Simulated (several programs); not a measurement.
**Many methods on one cell: CsH (Pm-3m)**

CsH (Pm-3m) from a database structure, relaxed with r2SCAN in the unnamed code, was computed with several methods. It is cubic, Pm-3m (No. 221); conventional cell a = 3.813 Å, 27.72 Å³ an atom. Cs is surrounded by 8 H at 3.30 Å; H is surrounded by 8 Cs at 3.30 Å. No spin polarisation and no zero-point or thermal motion.

```
Cs H
1.0
     3.81307    0.00000    0.00000
     0.00000    3.81307    0.00000
     0.00000    0.00000    3.81307
Cs H
1 1
Direct
  0.00000 0.00000 0.00000
  0.50000 0.50000 0.50000
```

Gaps and times are for a single point on this cell; volume and bulk modulus come from each method's own relaxation or energy curve at fixed shape. Times are rough, from shared hosts (AMD EPYC 9R45 96-Core Processor; Arm Neoverse V1; Arm Neoverse V2). A dagger marks a closed or tiny gap in a crystal that DFT finds insulating: a failure of the method or a wrong SCF state. A star marks a curve whose lowest point is an end point. PM6 (MOPAC), PM7 (MOPAC), GFN1-xTB (tblite), GFN2-xTB (tblite) treat a cluster of cells at its zone centre, which samples few k points: where these miss a band edge, the gap comes out too large for that reason alone. Gaps from k meshes are read at a limited set of points (mesh, symmetry points, PBE's band edges), so each method's own least gap may be somewhat smaller. xTB and the PM methods were fitted mostly to molecules, and can miss a solid's gap by electronvolts. Minimal bases can be far off for gaps. PBE/DZVP lies far from plane-wave PBE here, an effect of basis or sampling. Times of the plane-wave ladder aren't listed, since it ran on unlike processors and cards. G0W0 is at finite bands, cutoff and mesh. d marks a direct gap, i an indirect one (no mark: not told apart), a dash a value that wasn't computed or didn't pass its checks.

```json
{"method": "PBEsol", "kind": "semilocal", "gap (eV)": "–", "own volume (Å³/atom)": "25.84", "bulk modulus (GPa)": "–", "atoms computed": "2", "processor time": "–"}
{"method": "light PBE (260 eV and a coarse mesh)", "kind": "light plane-wave", "gap (eV)": "2.68 i", "own volume (Å³/atom)": "28.68", "bulk modulus (GPa)": "12", "atoms computed": "2", "processor time": "0.5 s"}
{"method": "PM7 (MOPAC)", "kind": "semi-empirical", "gap (eV)": "6.85", "own volume (Å³/atom)": "–", "bulk modulus (GPa)": "–", "atoms computed": "cluster", "processor time": "–"}
{"method": "PM6 (MOPAC)", "kind": "semi-empirical", "gap (eV)": "5.38", "own volume (Å³/atom)": "–", "bulk modulus (GPa)": "–", "atoms computed": "cluster", "processor time": "–"}
{"method": "PBE", "kind": "semilocal", "gap (eV)": "2.68 i", "own volume (Å³/atom)": "28.62", "bulk modulus (GPa)": "12", "atoms computed": "2", "processor time": "–"}
{"method": "LDA", "kind": "semilocal", "gap (eV)": "2.31 i", "own volume (Å³/atom)": "24.11", "bulk modulus (GPa)": "–", "atoms computed": "2", "processor time": "–"}
{"method": "GFN1-xTB (tblite)", "kind": "tight binding", "gap (eV)": "6.43", "own volume (Å³/atom)": "–", "bulk modulus (GPa)": "–", "atoms computed": "cluster", "processor time": "–"}
{"method": "GFN2-xTB (tblite)", "kind": "tight binding", "gap (eV)": "3.28", "own volume (Å³/atom)": "–", "bulk modulus (GPa)": "–", "atoms computed": "cluster", "processor time": "–"}
{"method": "r2SCAN", "kind": "semilocal", "gap (eV)": "3.18 d", "own volume (Å³/atom)": "27.72", "bulk modulus (GPa)": "14", "atoms computed": "2", "processor time": "–"}
{"method": "PBE/SZV (CP2K)", "kind": "small basis", "gap (eV)": "overlap 0.09†", "own volume (Å³/atom)": "–", "bulk modulus (GPa)": "–", "atoms computed": "2", "processor time": "–"}
{"method": "PBE+SOC", "kind": "semilocal", "gap (eV)": "2.69 i", "own volume (Å³/atom)": "–", "bulk modulus (GPa)": "–", "atoms computed": "2", "processor time": "–"}
{"method": "PBE/DZVP (CP2K)", "kind": "small basis", "gap (eV)": "0.57 i", "own volume (Å³/atom)": "24.69*", "bulk modulus (GPa)": "24*", "atoms computed": "2", "processor time": "–"}
{"method": "G0W0@LDA (140 eV screening cutoff)", "kind": "many-body", "gap (eV)": "4.32", "own volume (Å³/atom)": "–", "bulk modulus (GPa)": "–", "atoms computed": "2", "processor time": "–"}
{"method": "HSE06", "kind": "hybrid", "gap (eV)": "3.62 i", "own volume (Å³/atom)": "28.15", "bulk modulus (GPa)": "–", "atoms computed": "2", "processor time": "–"}
{"method": "PBE0", "kind": "hybrid", "gap (eV)": "4.31 i", "own volume (Å³/atom)": "–", "bulk modulus (GPa)": "–", "atoms computed": "2", "processor time": "–"}
{"method": "Hartree-Fock", "kind": "exact exchange", "gap (eV)": "10.00 d", "own volume (Å³/atom)": "–", "bulk modulus (GPa)": "–", "atoms computed": "2", "processor time": "–"}
{"method": "DDH-PBE0", "kind": "hybrid", "gap (eV)": "4.48 i", "own volume (Å³/atom)": "–", "bulk modulus (GPa)": "–", "atoms computed": "2", "processor time": "–"}
{"method": "r2SCANh", "kind": "hybrid", "gap (eV)": "3.75 d", "own volume (Å³/atom)": "–", "bulk modulus (GPa)": "–", "atoms computed": "2", "processor time": "–"}
{"method": "G0W0@HSE06 (140 eV screening cutoff)", "kind": "many-body", "gap (eV)": "5.01", "own volume (Å³/atom)": "–", "bulk modulus (GPa)": "–", "atoms computed": "2", "processor time": "–"}
{"method": "G0W0@r2SCAN (210 eV screening cutoff)", "kind": "many-body", "gap (eV)": "4.79", "own volume (Å³/atom)": "–", "bulk modulus (GPa)": "–", "atoms computed": "2", "processor time": "–"}
{"method": "PBE/single zeta (GPAW)", "kind": "small basis", "gap (eV)": "2.46 i", "own volume (Å³/atom)": "–", "bulk modulus (GPa)": "–", "atoms computed": "2", "processor time": "–"}
{"method": "HSE06+SOC", "kind": "hybrid", "gap (eV)": "3.62 i", "own volume (Å³/atom)": "–", "bulk modulus (GPa)": "–", "atoms computed": "2", "processor time": "–"}
{"method": "G0W0@PBE (220 eV screening cutoff)", "kind": "many-body", "gap (eV)": "4.44", "own volume (Å³/atom)": "–", "bulk modulus (GPa)": "–", "atoms computed": "2", "processor time": "–"}
```

Against HSE06 (3.62 eV) and with closed or daggered gaps left aside, the nearest gap at the points sampled is that of HSE06+SOC (0.00 eV) and the farthest that of Hartree-Fock (+6.38 eV). HSE06 is only a yardstick of convenience, and nearness to it can be luck.

Volumes against r2SCAN's: PBEsol -6.8 %, light PBE (260 eV and a coarse mesh) +3.5 %, PBE +3.2 %, LDA -13.0 %, HSE06 +1.6 %.

Runs without a result: GLLB-SC (GPAW) (single point).

Only the rows marked +SOC include spin-orbit coupling.
